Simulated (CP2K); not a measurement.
Crystal: CuO.

```xyz
4
Lattice="2.8795 0.0000 0.0000 0.0391 2.8793 0.0000 0.0175 0.0172 5.1763" Properties=species:S:1:pos:R:3 pbc="T T T"
Cu    0.0195    1.4396    0.0000
Cu    1.4485    0.0086    2.5882
O     2.8881    0.0177    3.8817
O     0.0479    2.8788    1.2947
```

The cell comes from a database or a generator and needn't be the stable form of this composition.

Base run:

* Program: CP2K 2026.2
* Functional: optB88-vdW
* Potentials or basis: POTENTIAL_UZH Cu GTH-PBE-q11, O GTH-PBE-q6; TZVP-MOLOPT-PBE-GTH basis
* Density cutoff: 11565 eV
* k mesh: 9 × 9 × 5
* Occupations: fermi-dirac, width 0.05 eV
* Spin: no spin polarisation

Its results: band gap on the k mesh none (metal or under the smearing width); pressure 8.5 GPa; largest force 0.036 eV/Å.

**Question.** After a change of settings the same cell gave: band gap on the k mesh none (metal or under the smearing width); pressure 12.9 GPa; largest force 0.017 eV/Å. Which change was it?
A. functional from optB88-vdW to LDA
B. functional from optB88-vdW to PBEsol
C. functional from optB88-vdW to RPBE
D. functional from optB88-vdW to PBE

**Answer.** C.

Caveats: the potentials were made for another functional, which shifts forces and pressure; the basis of atomic orbitals isn't converged, which shifts pressures, moduli and gaps; the run has no spin polarisation; semilocal functionals often make such compounds metallic where correlation or magnetic order opens a gap, which also shifts bond lengths.

Time and hardware: 6 timed runs behind this (inputs of 4 atoms) took 4.2 to 6 min of wall time each (median 5.5 min), on 2 MPI ranks of Intel Xeon Platinum 8488C (Sapphire Rapids). Launch command: `OMP_NUM_THREADS=1 mpirun -n 2 cp2k.psmp -i cuo_charges.inp -o cuo_charges.out`. The hosts were shared, so the times are rough.
